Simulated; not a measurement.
## How much do the gradients of Ba4LaTiNb3O15 depend on the method?

Cell: a Materials Project structure (computed, not necessarily an observed phase), taken as it stands.

```yaml
crystal:
  lattice:
    - [5.81577, 0.00000, 0.00000]
    - [-2.90789, 5.03660, 0.00000]
    - [0.00000, 0.00000, 11.69400]
  atoms:
    - { symbol: Ba, position: [0.66667, 0.33333, 0.79115] }
    - { symbol: Ba, position: [0.00000, 0.00000, 0.20364] }
    - { symbol: Ba, position: [0.66667, 0.33333, 0.41661] }
    - { symbol: Ba, position: [0.33333, 0.66667, 0.99888] }
    - { symbol: La, position: [0.00000, 0.00000, 0.55102] }
    - { symbol: Ti, position: [0.00000, 0.00000, 0.88404] }
    - { symbol: Nb, position: [0.66667, 0.33333, 0.09712] }
    - { symbol: Nb, position: [0.33333, 0.66667, 0.31850] }
    - { symbol: Nb, position: [0.33333, 0.66667, 0.68140] }
    - { symbol: O, position: [0.00289, 0.50145, 0.60689] }
    - { symbol: O, position: [0.49855, 0.50145, 0.60689] }
    - { symbol: O, position: [0.49855, 0.99711, 0.60689] }
    - { symbol: O, position: [0.66770, 0.83385, 0.40070] }
    - { symbol: O, position: [0.16615, 0.83385, 0.40070] }
    - { symbol: O, position: [0.16615, 0.33230, 0.40070] }
    - { symbol: O, position: [0.99930, 0.49965, 0.20331] }
    - { symbol: O, position: [0.50035, 0.49965, 0.20331] }
    - { symbol: O, position: [0.50035, 0.00070, 0.20331] }
    - { symbol: O, position: [0.67600, 0.83800, 0.80478] }
    - { symbol: O, position: [0.16200, 0.83800, 0.80478] }
    - { symbol: O, position: [0.16200, 0.32400, 0.80478] }
    - { symbol: O, position: [0.83188, 0.16812, 0.00352] }
    - { symbol: O, position: [0.83188, 0.66377, 0.00352] }
    - { symbol: O, position: [0.33623, 0.16812, 0.00352] }
```

Atom numbers follow the list; atoms alike are taken as one site, whose name carries the number of the first.

First run. Computed with an electronic-structure code: DFT, PBE, plane waves and PAW, scalar-relativistic, 420 eV cutoff, Γ-centred 5×5×2 k-points, Fermi–Dirac smearing 0.02 eV.

| site | atom | V_zz (10²¹ V/m²) | η |
| --- | --- | --- | --- |
| Ba1 | 1 | -2.78 | 0.00 |
| Ba2 | 2 | -2.20 | 0.00 |
| Ba3 | 3 | -2.41 | 0.00 |
| Ba4 | 4 | -0.52 | 0.00 |
| La | 5 | -5.49 | 0.00 |
| Ti | 6 | 2.23 | 0.00 |
| Nb7 | 7 | 0.80 | 0.00 |
| Nb8 | 8 | 3.14 | 0.00 |
| Nb9 | 9 | 5.66 | 0.00 |
| O10 | 10 | -2.71 | 0.92 |
| O13 | 13 | -1.97 | 0.31 |
| O16 | 16 | 2.48 | 0.13 |
| O19 | 19 | 2.08 | 0.42 |
| O22 | 22 | 1.76 | 0.03 |

Second run. The same atoms and settings, except that the functional is r2SCAN and the cutoff is 500 eV.

(1) What does the second run give?

## Answers

(1) 

```tsv
site	atom	V_zz	η	change of V_zz
Ba1	1	-2.83	0.00	-0.05
Ba2	2	-2.33	0.00	-0.13
Ba3	3	-2.33	0.00	+0.08
Ba4	4	-0.57	0.00	-0.05
La	5	-5.41	0.00	+0.08
Ti	6	2.12	0.00	-0.11
Nb7	7	0.78	0.00	-0.02
Nb8	8	3.03	0.00	-0.11
Nb9	9	5.48	0.00	-0.18
O10	10	-2.65	0.96	+0.06
O13	13	-2.04	0.46	-0.07
O16	16	2.73	0.13	+0.25
O19	19	2.35	0.43	+0.27
O22	22	2.05	0.03	+0.29
```

The largest change of V_zz is on O22, from 1.76 to 2.05. In per cent, |V_zz| changes by -3 to +10 on Ba, -1 on La, -5 on Ti, -4 to -3 on Nb, -2 to +16 on O (all sites that start above 0.5).

Without spin–orbit coupling (the program notes it for Ba, La and Nb) the gradients can shift by some per cent, and by up to a factor of two, as the program warns.
For the first run: The largest force is 0.5 eV/Å, so the atoms aren't at the calculated equilibrium and relaxing them would move these values.
For the second run: At this cell the r2SCAN pressure is -6 GPa, so with r2SCAN the cell would shrink if it were relaxed. The entry's cell may itself be off. The largest force is 0.8 eV/Å, so the atoms aren't at the calculated equilibrium and relaxing them would move these values.

Of two timed runs behind this (inputs of 24 atoms), the shorter needed 41 s of wall time and the longer 84 s, on one thread of Intel Xeon 6975P-C (Granite Rapids). Launch command: `dft run input.yaml --threads 1 --pin off --max-ram 2560MiB --backend cpu --events-out ev --progress --plain --runs-dir out`. The hosts were shared, and the program was a development build.
